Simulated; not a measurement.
TaRu: enthalpy under pressure, worked through

These are results of DFT PBE, scalar-relativistic, plane waves, PAW, not measurements. Settings: 420 eV cutoff, 14×14×12 k-mesh, Gaussian smearing of 0.10 eV, no spin polarisation.

The relaxed crystal:

```yaml
crystal:
  lattice:
    - [3.05634, 0.00000, 0.00000]
    - [0.00000, 3.05634, 0.00000]
    - [0.00000, 0.00000, 3.42260]
  atoms:
    - { symbol: Ta, position: [0.50000, 0.50000, 0.50000] }
    - { symbol: Ru, position: [0.00000, 0.00000, 0.00000] }
```

Cell and atoms were relaxed at each target pressure within the start's symmetry (P4/mmm), at zero temperature; other phases can be more stable under pressure. H = E + PV with P the target; E is the free energy at the smearing used, whose derivative the pressure is, per atom and counted from zero pressure.

Spin–orbit coupling is left out, which can shift energies with elements as heavy as these.

| P (GPa) | V (Å³/atom) | E − E0 (meV) | H − H0 (meV) |
| --- | --- | --- | --- |
| 0 | 15.986 | 0.0 | 0.0 |
| 2 | 15.862 | 0.8 | 198.8 |
| 5 | 15.685 | 4.6 | 494.1 |
| 10 | 15.412 | 17.3 | 979.3 |
| 20 | 14.931 | 61.9 | 1925.8 |
| 40 | 14.155 | 205.1 | 3739.0 |

Thermodynamics gives dH/dP = V along a relaxed path. Integrate V over P by the trapezoid rule and compare with the computed enthalpies.

With 1 eV/Å³ = 160.22 GPa, each step adds the mean volume times ΔP / 160.22:
```tsv
P (GPa)	∫V dP (meV)	H − H0 (meV)	difference (meV)
2	198.8	198.8	0.0
5	494.1	494.1	0.0
10	979.3	979.3	0.1
20	1926.3	1925.8	0.5
40	3741.6	3739.0	2.6
```

V(P) curves upward, so the trapezoid rule runs high; integrating a smooth curve through the same points puts that excess at about 2.6 meV at 40 GPa, against the 2.6 meV found.

At 40 GPa, how much of the enthalpy change is stored energy and how much is the PV term?

E rises by 205 meV/atom and PV is 40 × 14.155 / 160.22 = 3534 meV/atom, so PV makes 95 % of ΔH. So between rival structures at high pressure a small difference in volume can outweigh the difference in energy: 1 % of this volume is worth 35.3 meV/atom at this pressure.

What bulk modulus do the lowest pressures give, and how is the compression shared among the axes?

From the pressures that the runs reached, -1.99 GPa (16.114 Å³) and 2.00 GPa (15.862 Å³), B = −ΔP/Δln V = 3.99 / 0.0158 = 253 GPa, a mean over that range. The linear compressibilities −Δln(length)/ΔP are 1.21 along a, 1.21 along b, 1.54 along c (in TPa⁻¹). With fixed angles they add up to 1/B: 3.96 against 3.96. Softest: c, at 39 % of the volume change per axis.

Time and hardware: 7 of the runs behind this (inputs of 2 atoms) needed 35 to 65 s of wall time each (median 37 s), on one thread of Arm Neoverse V1 (where recorded). For example: PBE cell relaxation, 65 s. Launch command of the longest: `dft run input.yaml --threads 1 --pin off --max-ram 2560MiB --backend cpu --events-out ev --progress --plain --runs-dir out`. Some hosts were shared, and the program was a development build.
